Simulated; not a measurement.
# TiCo (Pm-3m): further runs

One crystal, TiCo, is run at these levels: LDA; tasks: single point, equation of state.

All numbers are computed with an electronic-structure code; they aren't measurements. Logs are shortened: lines on timing, memory, paths and dates and some standing lists are left out, and cuts for length are marked.

## Step 1: The crystal as given

Symmetry: Pm-3m, No. 221, cubic system. The conventional cell has a = 2.986 Å, b = 2.986 Å, c = 2.986 Å, α = 90.00°, β = 90.00°, γ = 90.00°. Co (site symmetry m-3m) is surrounded by 8 Ti at 2.59 Å. Ti (site symmetry m-3m) has 8 Co at 2.59 Å as nearest neighbours.

The cell comes from a database or a generator and needn't be the stable form of this composition.

## Step 2: Single point, LDA, collinear spin, ferromagnetic start, 12.51 Å³/atom (volume scaled by 0.94)

input.yaml reads:

```yaml
crystal:
  lattice:
    - [2.9251528449, 0.0, 0.0]
    - [0.0, 2.9251528449, 0.0]
    - [0.0, 0.0, 2.9251528449]
  atoms:
    - { symbol: Co, position: [0.5, 0.5, 0.5], spin: 2.0 }
    - { symbol: Ti, position: [0.0, 0.0, 0.0], spin: 1.0 }
kpoints:
  mp_grid: { grid: [9, 9, 9] }
scf:
  occupations: { method: fermi_dirac, width: 0.05 }
hamiltonian:
  xc: lda
  pseudopotentials: { kind: all_electron, lapw: { basis_error: 0.001 } }
magnetization:
  spin_polarized: true
output:
  forces: true
  stress: true
  eigenvalues: true
```

Potentials or basis: all-electron LAPW, scalar-relativistic.

Run with:

```sh
$ dft run input.yaml --threads 2 --pin off --max-ram 6144MiB --backend cpu --events-out ev --progress --plain --runs-dir out
```

Log:

```text
Warning: RAYON_NUM_THREADS=2 ignored (pool sized by the plan → 2); use --threads N
LAPW: plane waves up to 8.742 Å⁻¹, error target 1.0e-3 eV per atom; small_component_spin mean_spin; Ti in spheres of 1.258 Å, 12 of its electrons in bands, Dirac shells []; Co in spheres of 1.276 Å, 17 of its electrons in bands, Dirac shells [] (how accurate: hamiltonian.pseudopotentials.lapw.basis_error, Limitations)
Engine: dft, x86_64-unknown-linux-gnu
Pseudopotentials: kind: all_electron
Pseudopotential: Co, LAPW, valence charge 17, lapw/all_electron/scalar/gaussian/Co, Koelling and Harmon's equation, gaussian nucleus
Pseudopotential: Ti, LAPW, valence charge 12, lapw/all_electron/scalar/gaussian/Ti, Koelling and Harmon's equation, gaussian nucleus
Functional definition: SPW92
  exchange = slater_x
  correlation = pw_c
Crystal: 2 atoms, lattice volume = 25.029 Å³
Basis set: ecut = 291.1660380606879 eV, 257 PW (Γ), exchange–correlation at level 2
Bands: 20, of which v1, the nominal top of the filled ones, is band 15 counted from 1 (14 counted from 0)
Symmetry: 48 space group operations
Space group: Pm-3m (ITA 221), of the structure as read, at distance tolerance 2.9e-5 Å
Magnetic group: BNS 221.92 (UNI 1594), of the structure as read, at distance tolerance 2.9e-5 Å
k-points: 35 of 729
Non-local potential: Co, projectors of the file, none
Non-local potential: Ti, projectors of the file, none
Initial density: superposition of atomic densities (chi_scale 0.1, normalization cell)
Starting moments: Σ|m| = 3 μB on 2 of 2 sites
Initial wavefunctions: plane waves of lowest kinetic energy (no species holds an atomic orbital)
Functional: x = slater, c = lda
iter 1 solved again at ethr=2.78e-3 eV; its pass at ethr=1.00e-1 eV (dr2=8.06e-1 eV) is discarded
SCF iter   1: F=—  HF=-61039.551234 eV  |F-HF|=—  |Δ(HF+E_count)|=         —  Δρ=5.98e-2 (↑5.54e-2 ↓5.98e-2)  dr2=8.06e-1  dr2_m=6.46e-1  M=0.685 μB ∫|m|=0.694 μB  β_m=0.30  ethr=2.78e-3  ⟨swp⟩=2.0  Hψ=9537  notcnv=0
Mixer restart at iter 1: flushing history
preconditioner: auto → none  [metal: Δε(μ)=0.019 eV  Ē_g=14.262 eV  σ=0.050 eV  W_gap=0.09  n_scr=6 (ndim 8)  ℏωp=32.4 eV  f_vac=0.000  D(μ)=1.94/eV (n_scr^D=26)  sad-step TF]
SCF iter   2: F=—  HF=-61039.337564 eV  |F-HF|=—  |Δ(HF+E_count)|=   2.14e-1  Δρ=3.98e-2 (↑3.87e-2 ↓3.98e-2)  dr2=2.08e-1  dr2_m=3.24e-1  M=0.660 μB ∫|m|=0.683 μB  β_m=0.59  ethr=2.78e-3  ⟨swp⟩=2.1  Hψ=4344  notcnv=0
SCF iter   3: F=—  HF=-61039.572317 eV  |F-HF|=—  |Δ(HF+E_count)|=   2.35e-1  Δρ=3.45e-2 (↑2.21e-2 ↓3.45e-2)  dr2=1.11e0  dr2_m=4.16e-2  M=0.314 μB ∫|m|=0.370 μB  β_m=0.46  ethr=7.18e-4  ⟨swp⟩=3.0  Hψ=4606  notcnv=0
iter 4 solved again at ethr=3.08e-5 eV; its pass at ethr=7.18e-4 eV (dr2=8.94e-3 eV) is discarded
SCF iter   4: F=—  HF=-61039.263336 eV  |F-HF|=—  |Δ(HF+E_count)|=   3.09e-1  Δρ=4.13e-3 (↑3.41e-3 ↓4.13e-3)  dr2=8.97e-3  dr2_m=1.31e-4  M=0.474 μB ∫|m|=0.542 μB  β_m=0.42  ethr=3.08e-5  ⟨swp⟩=2.0  Hψ=7428  notcnv=0
SCF iter   5: F=—  HF=-61039.258986 eV  |F-HF|=—  |Δ(HF+E_count)|=         —  Δρ=1.68e-3 (↑1.40e-3 ↓1.68e-3)  dr2=6.62e-4  dr2_m=2.23e-4  M=0.445 μB ∫|m|=0.507 μB  β_m=0.59  ethr=3.08e-5  ⟨swp⟩=2.7  Hψ=4089  notcnv=0
the basis was enlarged: its passes take 1.1 MiB over the memory plan, 2 of 2 planned eigensolver slots
SCF iter   6: F=—  HF=-61039.262276 eV  |F-HF|=—  |Δ(HF+E_count)|=   3.29e-3  Δρ=3.69e-4 (↑3.69e-4 ↓2.59e-4)  dr2=8.40e-5  dr2_m=8.46e-6  M=0.441 μB ∫|m|=0.495 μB  β_m=0.76  ethr=2.28e-6  ⟨swp⟩=3.0  Hψ=4353  notcnv=0
SCF iter   7: F=—  HF=-61039.262461 eV  |F-HF|=—  |Δ(HF+E_count)|=   1.85e-4  Δρ=1.19e-4 (↑1.19e-4 ↓5.98e-5)  dr2=2.75e-6  dr2_m=1.60e-6  M=0.440 μB ∫|m|=0.491 μB  β_m=0.88  ethr=2.90e-7  ⟨swp⟩=2.2  Hψ=4011  notcnv=0
SCF iter   8: F=—  HF=-61039.262467 eV  |F-HF|=—  |Δ(HF+E_count)|=   5.85e-6  Δρ=9.69e-5 (↑2.36e-5 ↓9.69e-5)  dr2=5.54e-6  dr2_m=3.36e-7  M=0.438 μB ∫|m|=0.488 μB  β_m=0.94  ethr=9.47e-9  ⟨swp⟩=3.0  Hψ=4390  notcnv=0
SCF iter   9: F=—  HF=-61039.262466 eV  |F-HF|=—  |Δ(HF+E_count)|=   1.42e-6  Δρ=1.50e-5 (↑1.50e-5 ↓7.40e-6)  dr2=1.90e-7  dr2_m=5.67e-9  M=0.439 μB ∫|m|=0.488 μB  β_m=0.88  ethr=9.47e-9  ⟨swp⟩=2.2  Hψ=4011  notcnv=0
SCF iter  10: F=—  HF=-61039.262466 eV  |F-HF|=—  |Δ(HF+E_count)|=   9.62e-8  Δρ=1.92e-6 (↑1.44e-6 ↓1.92e-6)  dr2=6.94e-10  dr2_m=5.62e-10  M=0.439 μB ∫|m|=0.488 μB  β_m=0.91  ethr=6.56e-10  ⟨swp⟩=2.1  Hψ=4002  notcnv=0
SCF iter  11: F=-61039.262466 eV  HF=-61039.262466 eV  |F-HF|=2.14e-8  |Δ(HF+E_count)|=   2.67e-9  Δρ=2.50e-6 (↑1.56e-6 ↓2.50e-6)  dr2=6.35e-9  dr2_m=1.08e-10  M=0.439 μB ∫|m|=0.488 μB  ethr=2.39e-12  ⟨swp⟩=2.7  Hψ=4138  notcnv=0
SCF 1 converged in 11 iterations: F = -61039.262466 eV  dr2 = 6.35e-9
SCF converged after 11 iterations
Magnetization: 0.4386 μB (14.7193 up, 14.2807 down)
Absolute magnetization: 0.4882 μB (∫|ρ↑−ρ↓|)
Spin contamination: 0.0155 ħ² per cell (⟨S²⟩ above its minimum at these occupations)
Per-site moments (μB) at R_I (Å): [(0.4553441616260674, 1.275707883836629), (-0.0027578870369122654, 1.2575487520506268)]
Free energy (F): -61039.262466 eV
Harris-Foulkes:  -61039.262466 eV  (|F-HF|=2.14e-8)
Internal energy: -61039.245257 eV  (E = F + TS)
E sigma→0 (E₀):  -61039.253861 eV
Entropy (-TS):   -0.017209 eV (-8.605 meV/atom)
Fermi energy:    17.977832 eV
--- Per-component energies (eV) ---
  E_band       = -359.359405
  E_kinetic    = 61794.603208
  E_xc         = -2658.938956
  E_electrostatic = -120174.909508  (all electrons and nuclei)
  E_smearing   = -0.017209  (= −TS)
  E_closure    = 0.000000  (closes the sum)
  E_atoms      = -61021.401402  (free atoms, spherical and without spin; not in F)
  Σ components = -61039.262466   (vs F -61039.262466, Δ=0.00e0)
  Basis errors (estimates in eV, not in F): energy 2.1e-4 per atom: plane waves 1.8e-4 (9.3e-5 summed), levels above the bands 6.1e-73, relativity 5.1e-9, radial functions 3.1e-5, core shells 1.4e-6; eigenvalues (radial functions only) 1.9e-6; not estimated: angular momenta, meshes, grids; target (lapw.basis_error) 1.0e-3; muffin-tin radii Ti 1.258 Å, Co 1.276 Å
--- Forces (eV/Å), atoms counted from 1 ---
  atom   1  Co    -0.00000000     0.00000000    -0.00000000
  atom   2  Ti    -0.00000000     0.00000000     0.00000000
  max |Σ_I F_I| component: 8.02e-30 eV/Å
--- Stress (GPa, compression-positive) ---
       -4.506647      -0.000000       0.000000
       -0.000000      -4.506647       0.000000
        0.000000       0.000000      -4.506647
  P = ⅓ Tr σ = -4.5066 GPa (-45.066 kbar)
--- Band table (eV; the first three rows and the last of 70) ---
  k-point 0 ↑: bands = ["-76.5739", "-40.2660", "-40.2660", "-40.2660", "-38.4765", "-14.8702", "-14.8702", "-14.8702", "10.0784", "13.7143", "13.7143", "16.2370", "16.2370", "16.2370", "18.6679", "18.6679", "20.9003", "20.9003", "20.9003", "27.3339"]
  k-point 1 ↑: bands = ["-76.5736", "-40.2718", "-40.2656", "-40.2656", "-38.4690", "-14.9164", "-14.8671", "-14.8671", "10.3364", "13.8271", "13.8395", "16.2195", "16.2195", "16.2830", "18.5349", "18.7187", "20.5450", "20.5450", "20.8414", "26.2443"]
  k-point 2 ↑: bands = ["-76.5730", "-40.2863", "-40.2647", "-40.2647", "-38.4503", "-15.0320", "-14.8593", "-14.8593", "11.0726", "14.1421", "14.1484", "16.1828", "16.1828", "16.4053", "18.1596", "18.7808", "19.7978", "19.7978", "20.6866", "24.2603"]
  k-point 34 ↓: bands = ["-76.0607", "-39.8001", "-39.7999", "-39.7999", "-38.3536", "-15.1475", "-15.1475", "-15.1474", "15.2735", "15.4639", "15.4639", "15.7830", "15.7830", "15.7878", "17.6948", "17.6948", "21.1916", "21.1916", "25.3803", "25.9333"]
```

Wall time 3.4 s (2 threads of AMD EPYC 9R45 (Zen 5), shared host); peak memory 0.46 GiB.

What came out:

```yaml
Free_energy: -61039.2625 eV
Pressure: -4.5 GPa
Band_gap_on_the_k_mesh: none (metal or under the smearing width)
Net_moment: 0.44 μB per cell
Absolute_moment: 0.49 μB per cell
Site_moments: Co +0.46; Ti -0.00 μB
```

## Step 3: Single point, LDA, collinear spin, ferromagnetic start, 12.78 Å³/atom (volume scaled by 0.96)

input.yaml, as its differences from that of step 2:

```diff
@@ -2,5 +2,5 @@
   lattice:
-    - [2.9251528449, 0.0, 0.0]
-    - [0.0, 2.9251528449, 0.0]
-    - [0.0, 0.0, 2.9251528449]
+    - [2.9457531915, 0.0, 0.0]
+    - [0.0, 2.9457531915, 0.0]
+    - [0.0, 0.0, 2.9457531915]
   atoms:
```

Potentials or basis: all-electron LAPW, scalar-relativistic.

Run with:

```sh
$ dft run input.yaml --threads 2 --pin off --max-ram 6144MiB --backend cpu --events-out ev --progress --plain --runs-dir out
```

Run time: 3.6 s. Hardware: 2 threads of AMD EPYC 9R45 (Zen 5), shared host; peak memory 0.45 GiB.

Results (log left out):

* Free energy: -61039.2410 eV
* Pressure: -8.3 GPa
* Band gap on the k mesh: none (metal or under the smearing width)
* Net moment: 0.46 μB per cell
* Absolute moment: 0.52 μB per cell
* Site moments: Co +0.48; Ti -0.01 μB

## Step 4: Single point, LDA, collinear spin, ferromagnetic start, 13.05 Å³/atom (volume scaled by 0.98)

input.yaml, as its differences from that of step 3:

```diff
@@ -2,5 +2,5 @@
   lattice:
-    - [2.9457531915, 0.0, 0.0]
-    - [0.0, 2.9457531915, 0.0]
-    - [0.0, 0.0, 2.9457531915]
+    - [2.9660693728, 0.0, 0.0]
+    - [0.0, 2.9660693728, 0.0]
+    - [0.0, 0.0, 2.9660693728]
   atoms:
```

Run with:

```sh
$ dft run input.yaml --threads 2 --pin off --max-ram 6144MiB --backend cpu --events-out ev --progress --plain --runs-dir out
```

Wall time 3.9 s (2 threads of AMD EPYC 9R45 (Zen 5), shared host); peak memory 0.45 GiB.

The run converged. Its results:

```
Free energy            : -61039.2077 eV
Pressure               : -11.7 GPa
Band gap on the k mesh : none (metal or under the smearing width)
Net moment             : 0.47 μB per cell
Absolute moment        : 0.55 μB per cell
Site moments           : Co +0.51; Ti -0.02 μB
```

## Step 5: Single point, LDA, collinear spin, ferromagnetic start, 13.31 Å³/atom

input.yaml, as its differences from that of step 4:

```diff
@@ -2,5 +2,5 @@
   lattice:
-    - [2.9660693728, 0.0, 0.0]
-    - [0.0, 2.9660693728, 0.0]
-    - [0.0, 0.0, 2.9660693728]
+    - [2.98611099, 0.0, 0.0]
+    - [0.0, 2.98611099, 0.0]
+    - [0.0, 0.0, 2.98611099]
   atoms:
```

Run with:

```sh
$ dft run input.yaml --threads 2 --pin off --max-ram 6144MiB --backend cpu --events-out ev --progress --plain --runs-dir out
```

Wall time 3.5 s (2 threads of AMD EPYC 9R45 (Zen 5), shared host); peak memory 0.46 GiB.

It converged, with:

| Quantity | Value |
| --- | --- |
| Free energy | -61039.1636 eV |
| Pressure | -14.7 GPa |
| Band gap on the k mesh | none (metal or under the smearing width) |
| Net moment | 0.49 μB per cell |
| Absolute moment | 0.59 μB per cell |
| Site moments | Co +0.54; Ti -0.02 μB |

## Step 6: Single point, LDA, collinear spin, ferromagnetic start, 13.58 Å³/atom (volume scaled by 1.02)

input.yaml, as its differences from that of step 5:

```diff
@@ -2,5 +2,5 @@
   lattice:
-    - [2.98611099, 0.0, 0.0]
-    - [0.0, 2.98611099, 0.0]
-    - [0.0, 0.0, 2.98611099]
+    - [3.0058871358, 0.0, 0.0]
+    - [0.0, 3.0058871358, 0.0]
+    - [0.0, 0.0, 3.0058871358]
   atoms:
```

Potentials or basis: all-electron LAPW, scalar-relativistic.

Run with:

```sh
$ dft run input.yaml --threads 2 --pin off --max-ram 6144MiB --backend cpu --events-out ev --progress --plain --runs-dir out
```

It took 3.8 s on 2 threads of AMD EPYC 9R45 (Zen 5), shared host; peak memory 0.45 GiB.

The run converged. Its results:

- Free energy: -61039.1100 eV
- Pressure: -17.4 GPa
- Band gap on the k mesh: none (metal or under the smearing width)
- Net moment: 0.51 μB per cell
- Absolute moment: 0.63 μB per cell
- Site moments: Co +0.57; Ti -0.03 μB

## Step 7: Single point, LDA, collinear spin, ferromagnetic start, 13.85 Å³/atom (volume scaled by 1.04)

input.yaml, as its differences from that of step 6:

```diff
@@ -2,5 +2,5 @@
   lattice:
-    - [3.0058871358, 0.0, 0.0]
-    - [0.0, 3.0058871358, 0.0]
-    - [0.0, 0.0, 3.0058871358]
+    - [3.0254064304, 0.0, 0.0]
+    - [0.0, 3.0254064304, 0.0]
+    - [0.0, 0.0, 3.0254064304]
   atoms:
```

Run with:

```sh
$ dft run input.yaml --threads 2 --pin off --max-ram 6144MiB --backend cpu --events-out ev --progress --plain --runs-dir out
```

It took 4 s on 2 threads of AMD EPYC 9R45 (Zen 5), shared host; peak memory 0.46 GiB.

The run converged. Its results:

```
Free energy            : -61039.0480 eV
Pressure               : -19.8 GPa
Band gap on the k mesh : none (metal or under the smearing width)
Net moment             : 0.53 μB per cell
Absolute moment        : 0.67 μB per cell
Site moments           : Co +0.60; Ti -0.04 μB
```

## Step 8: Single point, LDA, collinear spin, ferromagnetic start, 14.11 Å³/atom (volume scaled by 1.06)

input.yaml, as its differences from that of step 7:

```diff
@@ -2,5 +2,5 @@
   lattice:
-    - [3.0254064304, 0.0, 0.0]
-    - [0.0, 3.0254064304, 0.0]
-    - [0.0, 0.0, 3.0254064304]
+    - [3.0446770546, 0.0, 0.0]
+    - [0.0, 3.0446770546, 0.0]
+    - [0.0, 0.0, 3.0446770546]
   atoms:
```

Run with:

```sh
$ dft run input.yaml --threads 2 --pin off --max-ram 6144MiB --backend cpu --events-out ev --progress --plain --runs-dir out
```

It took 3.8 s on 2 threads of AMD EPYC 9R45 (Zen 5), shared host; peak memory 0.45 GiB.

The run converged. Its results:

```yaml
Free_energy: -61038.9785 eV
Pressure: -21.9 GPa
Band_gap_on_the_k_mesh: none (metal or under the smearing width)
Net_moment: 0.56 μB per cell
Absolute_moment: 0.72 μB per cell
Site_moments: Co +0.64; Ti -0.05 μB
```

## Step 9: Equation of state, LDA, collinear spin, ferromagnetic start

Potentials or basis: all-electron LAPW, scalar-relativistic.

No new run: the results of the series are fitted here.

What came out:

- Equilibrium volume: 12.24 Å³/atom (rough: see the caveat)
- Bulk modulus: 210 GPa (rough)

Energy against volume, from the lowest point:
| volume (Å³/atom) | energy (meV/atom) |
| --- | --- |
| 12.515 | 0.00 |
| 12.781 | 10.71 |
| 13.047 | 27.41 |
| 13.313 | 49.44 |
| 13.580 | 76.22 |
| 13.846 | 107.23 |
| 14.112 | 141.97 |

Caveat: the minimum lies near or beyond the end of the volumes run.
